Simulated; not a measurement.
InSe:

```
In Se
1.0
     2.00000    1.15470    8.44000
    -2.00000    1.15470    8.44000
     0.00000   -2.30940    8.44000
In Se
2 2
Direct
  0.88860 0.88860 0.88860
  0.00000 0.00000 0.00000
  0.17190 0.17190 0.17190
  0.38350 0.38350 0.38350
```

Base run:

```yaml
Program: an electronic-structure code
Functional: PBEsol
Potentials_or_basis: all-electron LAPW, scalar-relativistic
Cutoff: 251 eV (chosen from the basis error)
Basis_error_allowed: 0.002 eV/atom
k_mesh: 8 × 8 × 8
Occupations: fermi-dirac, width 0.05 eV
Spin: no spin polarisation
```

Its results: band gap on the k mesh 0.35 eV, direct; pressure 0.2 GPa; largest force 0.300 eV/Å.

**Question.** The run is repeated on the same cell with these changes: functional from PBEsol to r2SCAN. What comes out?

**Answer.** Band gap on the k mesh 0.88 eV, direct; pressure 1.1 GPa; largest force 0.237 eV/Å.

r2SCAN gives the wider gap, since meta-GGAs in the generalised Kohn-Sham scheme recover part of the derivative discontinuity.

Caveats: spin-orbit coupling is left out, which moves the levels of the heavy elements.

A k mesh can miss the band edges.

Wall times with 4 atoms in the input: PBEsol band structure, 89 s; r2SCAN band structure, 95 s. They ran on 2 threads of Arm Neoverse V2. Each time covers all that its run computed. The hosts were shared, and the program was a development build.
